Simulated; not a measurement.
Input file:

```yaml
crystal:
  lattice:
    - [0.0, 2.9666903083, 2.9666903083]
    - [2.9666903083, 0.0, 2.9666903083]
    - [2.9666903083, 2.9666903083, 0.0]
  atoms:
    - { symbol: Ga, position: [0.25, 0.25, 0.25] }
    - { symbol: Ga, position: [0.75, 0.75, 0.75] }
    - { symbol: Pt, position: [0.0, 0.0, 0.0] }
basis:
  ecutwfc: 500
kpoints:
  mp_grid: { grid: [12, 12, 12] }
  band_path:
    path:
      - [[0.0, 0.0, 0.0], [0.5, 0.0, 0.5], [0.625, 0.25, 0.625]]
      - [[0.375, 0.375, 0.75], [0.0, 0.0, 0.0], [0.5, 0.5, 0.5], [0.5, 0.25, 0.75], [0.5, 0.0, 0.5]]
    npoints: 14
hamiltonian:
  xc: r2scan
scf:
  occupations: { method: gaussian, width: 0.1 }
  n_extra_bands: 7
output:
  forces: true
  stress: true
  eigenvalues: true
  populations: true
  dos: { projected: true, de: 0.02, nscf_kmesh: { grid: [18, 18, 18] } }
  bader: true
  write_density: true
  write_potential: true
  elf: true
  volumetric_format: npy
```

Launched with
```bash
dft run input.yaml --threads 1 --pin off --max-ram 2560MiB --backend cpu --events-out ev --progress --plain --runs-dir out
```

Level of theory: DFT r2SCAN, scalar-relativistic, plane waves, PAW.

From the run's log, abridged:

```
scf.n_extra_bands = 7 over 22 filled bands (N_el = 44.0): the run solves 29 bands
Pseudopotentials: kind: paw
Pseudopotential: Ga, paw, valence charge 13, recommended cutoff 500 eV (meta_gga)
Pseudopotential: Pt, paw, valence charge 18, recommended cutoff 500 eV (meta_gga)
Functional definition: r2SCAN
Crystal: 3 atoms, lattice volume = 52.221 Å³
Basis set: ecut = 500 eV, 1363 PW (Γ), exchange–correlation on 128×128×128 points (64 copies of the dense FFT grid, shifted against one another)
Bands: 29, of which v1, the nominal top of the filled ones, is band 22 counted from 1 (21 counted from 0)
Symmetry: 48 space group operations
Space group: Fm-3m (ITA 225), of the structure as read, at distance tolerance 3.7e-5 Å
k-points: 72 of 1728
Initial density: superposition of atomic densities (neutral atoms: chi_scale 0, normalization atom), corrected by the library's trained network
Initial wavefunctions: pseudopotential atomic-orbital guess
Functional: x = r2scan, c = r2scan; τ floored in thin density (d = 2e-4 eV/Å³)
SCF iter   1: F=—  HF=-20119.210882 eV  |F-HF|=—  |Δ(HF+E_count)|=         —  Δρ=1.24e-2  dr2=6.36e-2  dr2_τ=2.64e-2  ethr=1.77e-3  ⟨swp⟩=5.2  Hψ=8216  notcnv=0  defer=18
SCF iter   2: F=—  HF=-20119.217014 eV  |F-HF|=—  |Δ(HF+E_count)|=   6.13e-3  Δρ=4.30e-3  dr2=8.01e-3  dr2_τ=1.22e-3  ethr=1.44e-4  ⟨swp⟩=2.0  Hψ=4331  notcnv=0  defer=132
SCF iter   3: F=—  HF=-20119.217055 eV  |F-HF|=—  |Δ(HF+E_count)|=   4.16e-5  Δρ=2.50e-3  dr2=1.76e-3  dr2_τ=1.08e-4  ethr=1.82e-5  ⟨swp⟩=2.5  Hψ=3049  notcnv=0  defer=132
SCF iter   4: F=—  HF=-20119.217069 eV  |F-HF|=—  |Δ(HF+E_count)|=   1.43e-5  Δρ=6.69e-4  dr2=3.01e-4  dr2_τ=2.18e-5  ethr=4.00e-6  ⟨swp⟩=2.0  Hψ=2707  notcnv=0  defer=132
SCF iter   5: F=—  HF=-20119.217063 eV  |F-HF|=—  |Δ(HF+E_count)|=   6.52e-6  Δρ=2.82e-4  dr2=6.91e-5  dr2_τ=1.16e-6  ethr=6.84e-7  ⟨swp⟩=2.1  Hψ=3494  notcnv=0  defer=132
SCF iter   6: F=—  HF=-20119.217076 eV  |F-HF|=—  |Δ(HF+E_count)|=   1.26e-5  Δρ=7.62e-5  dr2=3.61e-6  dr2_τ=8.52e-7  ethr=1.57e-7  ⟨swp⟩=2.0  Hψ=2368  notcnv=0  defer=132
SCF iter   7: F=—  HF=-20119.217078 eV  |F-HF|=—  |Δ(HF+E_count)|=   2.31e-6  Δρ=2.90e-5  dr2=8.44e-7  dr2_τ=4.37e-8  ethr=8.21e-9  ⟨swp⟩=2.8  Hψ=3337  notcnv=0  defer=132
SCF iter   8: F=-20119.217078 eV  HF=-20119.217078 eV  |F-HF|=1.58e-8  |Δ(HF+E_count)|=   8.93e-9  Δρ=8.60e-6  dr2=3.28e-8  dr2_τ=2.12e-9  ethr=2.27e-10  ⟨swp⟩=11.3  Hψ=14542  notcnv=0
SCF 1 converged in 8 iterations: F = -20119.217078 eV  dr2 = 3.28e-8
SCF converged after 8 iterations
Free energy (F): -20119.217078 eV
Harris-Foulkes:  -20119.217078 eV  (|F-HF|=1.58e-8)
Internal energy: -20119.212290 eV  (E = F + TS)
E sigma→0 (E₀):  -20119.214684 eV
Entropy (-TS):   -0.004788 eV (-1.596 meV/atom)
Fermi energy:    13.524042 eV
--- Per-component energies (eV) ---
  E_band       = -315.442501
  E_kinetic    = 870.448939
  E_local      = -5615.080039  (includes V_loc(G=0)·N_el)
  E_nonlocal   = 1055.042423
  E_hartree    = 2477.892790
  E_xc         = -376.034347
  E_vxc        = -459.329353  (∫ρ·V_xc dr)
  E_paw        = -13489.153592  (= ΣΔE_a)
  E_vpaw       = -1150.887775  (= ΣTr[D̂ρ^β])
  E_aug_tail   = 0.000077  (compensation charges beyond the density's cutoff)
  E_vtau       = 28.585258  (kinetic-family band-sum trace: ∫τ·v_τ [+ j·A + Jᵃ·Aᵃ] dr)
  E_ewald      = -5040.790908
  E_core_change = -1.537634  (= ΣΔE_core)
  E_smearing   = -0.004788  (= −TS)
--- Forces (eV/Å), atoms counted from 1 ---
  atom   1  Ga     0.00000000     0.00000000     0.00000000
  atom   2  Ga     0.00000000     0.00000000     0.00000000
  atom   3  Pt     0.00000000     0.00000000     0.00000000
--- Stress (GPa, compression-positive) ---
       -0.007625       0.000000       0.000000
        0.000000      -0.007625       0.000000
        0.000000       0.000000      -0.007625
  P = ⅓ Tr σ = -0.0076 GPa (-0.076 kbar)
--- Band table (eV; the first three rows and the last of 72) ---
  k-point 0: bands = ["-87.3696", "-41.0065", "-41.0065", "-41.0065", "-2.0862", "-2.0862", "-1.9766", "-1.9766", "-1.9766", "-1.8041", "-1.8041", "-1.8041", "-1.6658", "-1.6658", "1.9614", "8.2299", "8.2299", "8.2299", "9.9786", "9.9786", "13.9190", "18.8584", "18.8584", "18.8584", "18.9290", "18.9290", "18.9290", "20.1403", "20.1403"]
  k-point 1: bands = ["-87.3696", "-41.0067", "-41.0066", "-41.0066", "-2.0789", "-2.0789", "-1.9787", "-1.9737", "-1.9737", "-1.8068", "-1.8068", "-1.8039", "-1.6733", "-1.6733", "2.0639", "8.0986", "8.2732", "8.2732", "9.9586", "9.9586", "14.0544", "17.0420", "18.0110", "18.0110", "19.5670", "19.5670", "19.7303", "20.3079", "20.3079"]
  k-point 2: bands = ["-87.3696", "-41.0073", "-41.0066", "-41.0066", "-2.0576", "-2.0576", "-1.9819", "-1.9652", "-1.9652", "-1.8148", "-1.8148", "-1.8064", "-1.6951", "-1.6951", "2.3669", "7.7660", "8.3894", "8.3894", "9.9160", "9.9160", "13.9742", "15.6866", "17.1189", "17.1189", "19.2447", "19.5813", "19.5813", "20.9427", "21.1348"]
  k-point 71: bands = ["-87.3695", "-41.0086", "-41.0086", "-41.0077", "-1.9876", "-1.9876", "-1.9868", "-1.9402", "-1.8804", "-1.8804", "-1.8633", "-1.8152", "-1.7770", "-1.7770", "6.4373", "6.4373", "7.8623", "8.2957", "9.8150", "10.2849", "10.5241", "10.5241", "12.5034", "18.6919", "18.6919", "21.0848", "21.2613", "23.5101", "26.0908"]
--- Löwdin populations: 3 sites ---
  site symbol q [e]
     0     Ga     13.1214
     1     Ga     13.1214
     2     Pt     17.6259
  spilling = 0.002985 (of n_electrons = 44.000000)
--- Bader charges: 3 sites ---
  site symbol charge [e]  shift [e]
     0     Ga      0.6998     0.0004
     1     Ga      0.6998     0.0004
     2     Pt     -1.3996     0.0008
  estimated error of the sums over rays = 2.7e-4 e
```

Self-consistency was reached.

The run took 61 s on 1 thread of Arm Neoverse V2, on a shared host, peak memory 0.56 GiB.

Spin-orbit coupling is left out, which matters for the bands of heavy elements.